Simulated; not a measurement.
# Se on an O site in CO2

The calculation used an electronic-structure code, DFT PBE+D3(BJ), scalar-relativistic, plane waves, PAW. Run with 420 eV cutoff, 2×2×2 k-mesh, Gaussian smearing of 0.01 eV, collinear spin in charge +1, -1 alone.

Host crystal, relaxed:

```xyz
6
Lattice="2.7956 -2.5133 0.0000 2.7956 2.5133 0.0000 0.0000 0.0000 6.7430" Properties=species:S:1:pos:R:3 pbc="T T T"
C     0.0000    0.0000    0.0000
C     2.7956    0.0000    3.3715
O     2.7956   -1.5747    6.0459
O     2.7956    1.5747    0.6971
O     2.7956   -0.9386    2.6744
O     2.7956    0.9386    4.0686
```

Supercell of 48 atoms, rows in host cell vectors: 2 -2 0; 0 -2 -1; 2 0 -1. Atoms relax at the host's cell, keeping the symmetry that the supercell leaves at the site. The cell is small, so energies carry finite-size errors of tenths of an eV. The host's Kohn–Sham gap is 6.53 eV. Atoms are taken from and returned to the elements' standard states. Charged cells are corrected for image charges with the computed static dielectric tensor (mean 2.1) and aligned with the host's potential at far atoms (alignment terms reach 0.55 eV; the program doubts the alignment in some charges, where it is up to 0.55 eV). No band-filling term is added, and the Fermi level counts from the host's valence band top.

Defect: Se on an O site set at (0.813, 0.187, 0.897) of the host cell. In charges +1, -1 some atom moved by up to 0.5 Å, so the relaxed defect can differ in kind from the start. Before relaxation its nearest neighbours are 1 C at 1.17 Å.

| charge | E_f at the valence band top (eV) | over the neutral state (eV) | moment (μB) | largest move (Å) | atoms near the site |
| --- | --- | --- | --- | --- | --- |
| +1 | 3.16 | -0.23 | 1.00 | 0.52 | 1 C at 1.78 Å, 1 O at 2.83 Å, 1 O at 2.85 Å, 1 O at 2.89 Å, 1 O at 2.92 Å |
| 0 | 3.39 | 0.00 | 0.00 | 0.40 | 1 C at 1.71 Å, 1 O at 2.87 Å |
| -1 | 10.83 | 7.43 | 1.00 | 0.53 | 1 C at 1.73 Å, 2 C at 2.93 Å, 1 O at 2.93 Å |

Among the charges computed the stable one is +1 at the valence band top, changing to 0 at 0.23 eV. In charge -1 the extra carrier would gain by moving to a band edge of the host, so it isn't bound in the gap.

Wall-clock times with 48 atoms in the input, where recorded: PBE+D3(BJ) single point, 5 s on 4 threads of Intel Xeon 6975P-C (Granite Rapids); PBE+D3(BJ) relaxation (3 runs), 3.5 to 29 min each on 4 threads of Arm Neoverse V1. Launch command: `dft run input.yaml --threads 4 --pin off --max-ram 6144MiB --backend cpu --events-out ev --progress --plain --runs-dir out`. Each time covers all that its run computed. The machines were shared, and the program was a development build.
